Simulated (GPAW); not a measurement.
# HfSeS (P3m1) in GPAW: convergence with k mesh

Aim: find how far k mesh must go before the results for HfSeS settle, at PBE. This setting moves, with any that are tied to it; all else stays.

Program: GPAW 26.7.0. These are calculated values, not measurements. Logs are shortened: lines on timing, memory, paths and dates and some standing lists are left out, and cuts for length are marked. The log counts tension as positive stress, the text compression.

## Step 1: Starting point

Symmetry: P3m1, No. 156, trigonal system. The conventional cell has a = 3.702 Å, b = 3.702 Å, c = 6.283 Å, α = 90.00°, β = 90.00°, γ = 120.00°. Hf (site symmetry 3m) has 3 S at 2.54 Å and 3 Se at 2.67 Å as nearest neighbours. Se (site symmetry 3m) has 3 Hf at 2.67 Å as nearest neighbours. S (site symmetry 3m) is surrounded by 3 Hf at 2.54 Å.

The cell comes from a database or a generator and needn't be the stable form of this composition.

## Step 2: With k mesh 2 × 2 × 1

run.py

```python
from ase import Atoms
from ase.dft.bandgap import bandgap
from ase.io import write
from ase.units import GPa
from gpaw import GPAW, PW

atoms = Atoms(['Hf', 'Se', 'S'],
              cell=[[3.7020407655, 0.0, 0.0],
                    [-1.8510203828, 3.2060613488, 0.0],
                    [0.0, 0.0, 6.2831612907]],
              scaled_positions=[[0.0, 0.0, 0.98812109],
                                [0.3333333333, 0.6666666667, 0.24248426],
                                [0.6666666667, 0.3333333333, 0.76939465]],
              pbc=True)

calc = GPAW(mode=PW(600),
            xc='PBE',
            kpts={'size': (2, 2, 1), 'gamma': True},
            occupations={'name': 'fermi-dirac', 'width': 0.05},
            nbands=24,
            convergence={'density': 1e-05, 'energy': 1e-05},
            maxiter=100,
            txt='gpaw.txt')
atoms.calc = calc
energy = atoms.get_potential_energy()
forces = atoms.get_forces()
stress = atoms.get_stress()
calc.write('gs.gpw')
write('result.traj', atoms)
print(f'Energy: {energy:.6f} eV')
print('Forces (eV/A):')
print(forces.round(4))
print('Stress (GPa):', (stress / GPa).round(3))
print('Fermi level:', round(calc.get_fermi_level(), 4), 'eV')
print(f'Gap: {bandgap(calc)[0]:.4f} eV, direct: {bandgap(calc, direct=True)[0]:.4f} eV')
```

Potentials or basis: GPAW PAW data sets (gpaw-data 1.2.1), pw.

The run is started by

```sh
$ OMP_NUM_THREADS=1 python run.py
```

gpaw.txt:

```text
__  _  _
 | _ |_)|_||  |
 |__||  | ||/\| - 26.7.0

Input parameters:
  mode=PW(ecut=600.0),
  convergence={'density': 1e-05, 'energy': 1e-05},
  kpts=MonkhorstPack(size=(2, 2, 1), gamma=True),
  maxiter=100,
  nbands=24,
  occupations=Occupations(name='fermi-dirac', width=0.05),
  xc=XC(name='PBE')

Diagonalizing LCAO Hamiltonian
Converting LCAO to pw mode

       Hf
            S

        Se

Atoms  # Å, Bohr magnetons
|   | symbol |         x |        y |        z |    initial magnetic moments |
|---|--------|-----------|----------|----------|-----------------------------|
| 0 |     Hf |  0.000000 | 0.000000 | 6.208524 | ( 0.0000,  0.0000,  0.0000) |
| 1 |     Se | -0.000000 | 2.137374 | 1.523568 | ( 0.0000,  0.0000,  0.0000) |
| 2 |      S |  1.851020 | 1.068687 | 4.834231 | ( 0.0000,  0.0000,  0.0000) |

Unit cell  # Å
| periodic |         x |        y |        z |  lengths |     angles |
|----------|-----------|----------|----------|----------|------------|
|      yes |  3.702041 | 0.000000 | 0.000000 | 3.702041 |  90.000000 |
|      yes | -1.851020 | 3.206061 | 0.000000 | 3.702041 |  90.000000 |
|      yes |  0.000000 | 0.000000 | 6.283161 | 6.283161 | 120.000000 |

Number of symmetries: 6
Symmetry operations  # r_c * U_cc + t_c -> r_c
|   | kind |            matrix            |
|---|------|------------------------------|
| 0 |  σ   |  1, 1, 0,  0,-1, 0,  0, 0, 1 |
| 1 |  E   |  1, 0, 0,  0, 1, 0,  0, 0, 1 |
| 2 |  C3  |  0, 1, 0, -1,-1, 0,  0, 0, 1 |
| 3 |  σ   |  0,-1, 0, -1, 0, 0,  0, 0, 1 |
| 4 |  σ   | -1, 0, 0,  1, 1, 0,  0, 0, 1 |
| 5 |  C3  | -1,-1, 0,  1, 0, 0,  0, 0, 1 |

BZ-sampling:
  Number of BZ points: 4
  Number of IBZ points: 2

  Monkhorst-Pack size: [2, 2, 1]
  Monkhorst-Pack shift: [0.25, 0.25, 0.0]

K-points  # in reciprocal-cell coordinates
|   |                                coordinates |     weight |
|---|--------------------------------------------|------------|
| 0 | (  0.00000000,   0.00000000,   0.00000000) | 0.25000000 |
| 1 | (  0.50000000,   0.50000000,   0.00000000) | 0.75000000 |

Plane wave coefficients: 2515
Cutoff: 600.0 eV

Spin-components: 1 (collinear spins)
Bands:           24
Projectors:      16
Spin-degeneracy: 2
Datatype:        complex128

Parallelization:
  kpt:    1
  domain: 1
  band:   1

Density:
  Valence electrons: 24.0
  Components: 1
  Grid points: [21 21 36]
  Charge: 0.0  # |e|

Potential:
  Grid points: [21 21 36]

species:
  Hf:
    name:    Hafnium
    Z:       72.0
    valence: 12
    core:    60
    charge:  0.0  # [|e|]
    compensation charges:
      type: gauss
      rc: 0.41  # [Å]
      lmax: 2
    cutoffs:
      filter: 2.36  # [Å]
      core: 4.02  # [Å]
    projectors
    | kind |    occ | energy [eV] | rcut [Å] |
    |------|--------|-------------|----------|
    |   5s |  2.000 |     -66.831 |    1.397 |
    |   6s |  2.000 |      -5.097 |    1.397 |
    |   5p |  6.000 |     -35.599 |    1.307 |
    |   6p |  0.000 |      -1.401 |    1.307 |
    |   5d |  2.000 |      -2.699 |    1.334 |
    |    d |        |      24.513 |    1.334 |

    Using partial waves for Hf as LCAO basis

  Se:
    name:    Selenium
    Z:       34.0
    valence: 6
    core:    28
    charge:  0.0  # [|e|]
    compensation charges:
      type: gauss
      rc: 0.27  # [Å]
      lmax: 2
    cutoffs:
      filter: 1.77  # [Å]
      core: 2.67  # [Å]
    projectors
    | kind |    occ | energy [eV] | rcut [Å] |
    |------|--------|-------------|----------|
    |   4s |  2.000 |     -17.277 |    0.847 |
    |   4p |  4.000 |      -6.512 |    1.005 |
    |    s |        |       9.935 |    0.847 |
    |    p |        |      20.699 |    1.005 |
    |    d |        |       0.000 |    0.847 |

    Using partial waves for Se as LCAO basis

  S:
    name:    Sulfur
    Z:       16.0
    valence: 6
    core:    10
    charge:  0.0  # [|e|]
    compensation charges:
      type: gauss
      rc: 0.24  # [Å]
      lmax: 2
    cutoffs:
      filter: 1.77  # [Å]
      core: 1.66  # [Å]
    projectors
    | kind |    occ | energy [eV] | rcut [Å] |
    |------|--------|-------------|----------|
    |   3s |  2.000 |     -17.254 |    0.974 |
    |   3p |  4.000 |      -7.008 |    0.979 |
    |    s |        |       9.957 |    0.974 |
    |    p |        |      20.203 |    0.979 |
    |    d |        |       0.000 |    0.900 |

    Using partial waves for S as LCAO basis

Reference energy: -486847.267303  # eV

eigensolver:
  PPCG
  Converge bands: occupied
  niter=2

density mixing:
  MSR1-Mixer
  Pratt-step length: 0.05
  Maximum mixing coefficient: 0.75
  Old densities: 10
  SVD Regularization: 0.005
  Good broyden scale: 1.0
  Trust region scale: 1.0
  Backstep threshold: 4.0
  History deletion threshold: 6.0
  Fourier metric: weight=20.0, sigma=0.015

occupation numbers:
  Fermi-Dirac:
    width: 0.0500  # eV

poisson solver:
  ecut: 4800.0  # eV

xc functional:
  name: PBE with 2 nearest neighbor stencil

convergence criteria:
- Maximum integral of absolute [dens]ity change: 1e-05 electrons / valence electron
- Maximum [total energy] change in last 3 cyles: 1e-05 eV / valence electron
- Maximum integral of absolute [eigenst]ate change: 4e-08 eV^2 / valence electron
maximum number of iterations: 100

SCF iterations
|iter     | |      energy | eigst |  dens |
|---------|-|-------------|-------|-------|
|iter:   1| |  -19.276139 | -0.12 |       |
|iter:   2| |  -19.061405 | -2.06 | -0.98 |
|iter:   3| |  -18.331970 | -1.30 | -1.03 |
|iter:   4| |  -18.332607 | -2.54 | -1.54 |
|iter:   5| |  -18.325187 | -3.36 | -1.80 |
|iter:   6| |  -18.325226 | -3.72 | -2.06 |
|iter:   7| |  -18.324995c| -4.95 | -2.84 |
|iter:   8| |  -18.325004c| -6.09 | -3.29 |
|iter:   9| |  -18.325007c| -7.10 | -3.78 |
|iter:  10| |  -18.325008c| -8.09c| -4.33 |
|iter:  11| |  -18.325008c| -8.82c| -5.26c|

Converged in 11 steps
Energy contributions relative to reference atoms: (reference = -486847.267303)

Energy contributions:
  Kinetic:          27.470112
  Coulomb:         -27.563711
  Zero:             -0.328485
  External:          0.000000
  Xc:              -17.902425
  Entropy:          -0.000999
  Spinorbit:         0.000000
  ----------------------------
  Free energy:     -18.325507
  Extrapolated:    -18.325008

dipole moment: (-7.183655, -11.373207, 21.060353)  # |e|*Ang

Fermi level: 5.656
Eigenvalues  # (at kpt = [0.000, 0.000, 0.000])
| band index |      eig [eV] | occ [0-2] |
|------------|---------------|-----------|
|          0 |       -57.444 |     2.000 |
|        ... |               |           |
|          4 |        -8.008 |     2.000 |
|          5 |        -6.518 |     2.000 |
|          6 |         0.426 |     2.000 |
|          7 |         2.266 |     2.000 |
|          8 |         2.266 |     2.000 |
|          9 |         5.002 |     2.000 |
[... 8 lines left out ...]
|         18 |        10.752 |     0.000 |
|         19 |        14.425 |     0.000 |
|        ... |               |           |
|         23 |        18.459 |     0.000 |

Gap: 0.687 eV
Transition (v -> c):
  (s=0, k=0, n=11, [0.00, 0.00, 0.00]) -> (s=0, k=1, n=12, [0.50, 0.50, 0.00])
Direct/indirect transitions are different
Direct gap: 1.328 eV
Transition at: (s=0, k=0, n=11, [0.00, 0.00, 0.00])

Forces  # eV/Ang
|       x |        y |        z |
|---------|----------|----------|
| 0.00000 |  0.00000 |  0.10557 |  # Hf   0
| 0.00000 | -0.00000 | -0.21236 |  # Se   1
| 0.00000 |  0.00000 |  0.10657 |  # S    2

Stress tensor  # eV/Ang^3
|         x |         y |        z |
|-----------|-----------|----------|
| -0.050978 | -0.000000 | 0.000000 |
| -0.000000 | -0.050978 | 0.000000 |
|  0.000000 |  0.000000 | 0.013798 |

# Writing to gs.gpw (mode='')
```

Run time: 5.2 s. Hardware: 1 thread of Arm Neoverse V1, shared host; peak memory 0.15 GiB.

Results:

- Free energy: -18.3255 eV
- Pressure: 4.7 GPa
- Largest force: 0.212 eV/Å
- Band gap on the k mesh: 0.69 eV, indirect (least direct gap 1.33 eV)

## Step 3: With k mesh 3 × 3 × 2

Changes to run.py since step 2:

```diff
@@ -17,3 +17,3 @@
             xc='PBE',
-            kpts={'size': (2, 2, 1), 'gamma': True},
+            kpts={'size': (3, 3, 2), 'gamma': True},
             occupations={'name': 'fermi-dirac', 'width': 0.05},
```

Potentials or basis: GPAW PAW data sets (gpaw-data 1.2.1), pw.

The run is started by

```sh
$ OMP_NUM_THREADS=1 python run.py
```

It took 9.6 s on 1 thread of Arm Neoverse V1, shared host; peak memory 0.16 GiB.

Results:

| Quantity | Value |
| --- | --- |
| Free energy | -19.2210 eV |
| Pressure | 2.9 GPa |
| Largest force | 0.141 eV/Å |
| Band gap on the k mesh | 0.89 eV, indirect (least direct gap 1.53 eV) |

## Step 4: With k mesh 4 × 4 × 2

Changes to run.py since step 3:

```diff
@@ -17,3 +17,3 @@
             xc='PBE',
-            kpts={'size': (3, 3, 2), 'gamma': True},
+            kpts={'size': (4, 4, 2), 'gamma': True},
             occupations={'name': 'fermi-dirac', 'width': 0.05},
```

The run is started by

```sh
$ OMP_NUM_THREADS=1 python run.py
```

Wall time 12 s (1 thread of Arm Neoverse V1, shared host); peak memory 0.16 GiB.

Results:

```yaml
Free_energy: -19.3722 eV
Pressure: 2.4 GPa
Largest_force: 0.260 eV/Å
Band_gap_on_the_k_mesh: 0.75 eV, indirect (least direct gap 1.57 eV)
```

## Step 5: With k mesh 4 × 4 × 3

Changes to run.py since step 4:

```diff
@@ -17,3 +17,3 @@
             xc='PBE',
-            kpts={'size': (4, 4, 2), 'gamma': True},
+            kpts={'size': (4, 4, 3), 'gamma': True},
             occupations={'name': 'fermi-dirac', 'width': 0.05},
```

The run is started by

```sh
$ OMP_NUM_THREADS=1 python run.py
```

It took 13 s on 1 thread of Arm Neoverse V1, shared host; peak memory 0.16 GiB.

The run converged. Its results:

* Free energy: -19.3758 eV
* Pressure: 2.3 GPa
* Largest force: 0.264 eV/Å
* Band gap on the k mesh: 0.80 eV, indirect (least direct gap 1.57 eV)

## Step 6: With k mesh 5 × 5 × 3

Changes to run.py since step 5:

```diff
@@ -17,3 +17,3 @@
             xc='PBE',
-            kpts={'size': (4, 4, 3), 'gamma': True},
+            kpts={'size': (5, 5, 3), 'gamma': True},
             occupations={'name': 'fermi-dirac', 'width': 0.05},
```

Potentials or basis: GPAW PAW data sets (gpaw-data 1.2.1), pw.

The run is started by

```sh
$ OMP_NUM_THREADS=1 python run.py
```

It took 16 s on 1 thread of Arm Neoverse V1, shared host; peak memory 0.17 GiB.

Results (log left out):

- Free energy: -19.4350 eV
- Pressure: 2.1 GPa
- Largest force: 0.289 eV/Å
- Band gap on the k mesh: 0.84 eV, indirect (least direct gap 1.60 eV)

## Step 7: With k mesh 6 × 6 × 4

Changes to run.py since step 6:

```diff
@@ -17,3 +17,3 @@
             xc='PBE',
-            kpts={'size': (5, 5, 3), 'gamma': True},
+            kpts={'size': (6, 6, 4), 'gamma': True},
             occupations={'name': 'fermi-dirac', 'width': 0.05},
```

The run is started by

```sh
$ OMP_NUM_THREADS=1 python run.py
```

Wall time 30 s (1 thread of Arm Neoverse V1, shared host); peak memory 0.18 GiB.

The run converged. Its results:

- Free energy: -19.4583 eV
- Pressure: 2.0 GPa
- Largest force: 0.307 eV/Å
- Band gap on the k mesh: 0.78 eV, indirect (least direct gap 1.62 eV)

## Step 8: With k mesh 8 × 8 × 4

Changes to run.py since step 7:

```diff
@@ -17,3 +17,3 @@
             xc='PBE',
-            kpts={'size': (6, 6, 4), 'gamma': True},
+            kpts={'size': (8, 8, 4), 'gamma': True},
             occupations={'name': 'fermi-dirac', 'width': 0.05},
```

The run is started by

```sh
$ OMP_NUM_THREADS=1 python run.py
```

It took 42 s on 1 thread of Arm Neoverse V1, shared host; peak memory 0.2 GiB.

Results (log left out):

```yaml
Free_energy: -19.4708 eV
Pressure: 1.9 GPa
Largest_force: 0.322 eV/Å
Band_gap_on_the_k_mesh: 0.79 eV, indirect (least direct gap 1.62 eV)
```

## Step 9: With k mesh 9 × 9 × 5

Changes to run.py since step 8:

```diff
@@ -17,3 +17,3 @@
             xc='PBE',
-            kpts={'size': (8, 8, 4), 'gamma': True},
+            kpts={'size': (9, 9, 5), 'gamma': True},
             occupations={'name': 'fermi-dirac', 'width': 0.05},
```

Potentials or basis: GPAW PAW data sets (gpaw-data 1.2.1), pw.

The run is started by

```sh
$ OMP_NUM_THREADS=1 python run.py
```

Run time: 59 s. Hardware: 1 thread of Arm Neoverse V1, shared host; peak memory 0.23 GiB.

The run converged. Its results:

```yaml
Free_energy: -19.4724 eV
Pressure: 1.9 GPa
Largest_force: 0.324 eV/Å
Band_gap_on_the_k_mesh: 0.81 eV, indirect (least direct gap 1.63 eV)
```

## Step 10: With k mesh 11 × 11 × 6

Changes to run.py since step 9:

```diff
@@ -17,3 +17,3 @@
             xc='PBE',
-            kpts={'size': (9, 9, 5), 'gamma': True},
+            kpts={'size': (11, 11, 6), 'gamma': True},
             occupations={'name': 'fermi-dirac', 'width': 0.05},
```

The run is started by

```sh
$ OMP_NUM_THREADS=1 python run.py
```

Wall time 98 s (1 thread of Arm Neoverse V1, shared host); peak memory 0.28 GiB.

Results (log left out):

| Quantity | Value |
| --- | --- |
| Free energy | -19.4735 eV |
| Pressure | 1.9 GPa |
| Largest force | 0.327 eV/Å |
| Band gap on the k mesh | 0.81 eV, indirect (least direct gap 1.63 eV) |

## Step 11: Summary

```tsv
k mesh	energy less the tightest run, at zero smearing (meV/atom)	pressure (GPa)	largest force (eV/Å)	gap on the mesh (eV)	SCF cycles	CPU time (s)	peak memory (GiB)
2 × 2 × 1	382.82	4.71	0.212	0.687	11	5.2	0.15
3 × 3 × 2	84.17	2.85	0.141	0.891	11	9.6	0.16
4 × 4 × 2	33.78	2.36	0.260	0.746	11	12	0.16
4 × 4 × 3	32.58	2.33	0.264	0.797	11	13	0.16
5 × 5 × 3	12.82	2.10	0.289	0.843	11	16	0.17
6 × 6 × 4	5.07	1.98	0.307	0.782	11	30	0.18
8 × 8 × 4	0.88	1.91	0.322	0.790	11	42	0.2
9 × 9 × 5	0.35	1.89	0.324	0.815	11	59	0.23
11 × 11 × 6	0.00	1.88	0.327	0.807	11	98	0.28
```

Against the tightest run, the energy stays within 1 meV/atom from 8 × 8 × 4 on; the pressure stays within 0.1 GPa from 6 × 6 × 4 on; the largest force stays within 0.005 eV/Å from 8 × 8 × 4 on; the gap on the mesh stays within 0.01 eV from 9 × 9 × 5 on. Meshes of other sizes hit other points, so gaps and Fermi surfaces needn't settle smoothly. The tightest run that finished is the yardstick and may itself not be fully converged.

Caveats: spin-orbit coupling is left out, which moves the levels of the heavy elements; an odd mesh through Γ misses points on the zone boundary, where band edges often lie; this functional lacks dispersion, which binds the layers, so the pressure and a relaxed spacing across them are unreliable.
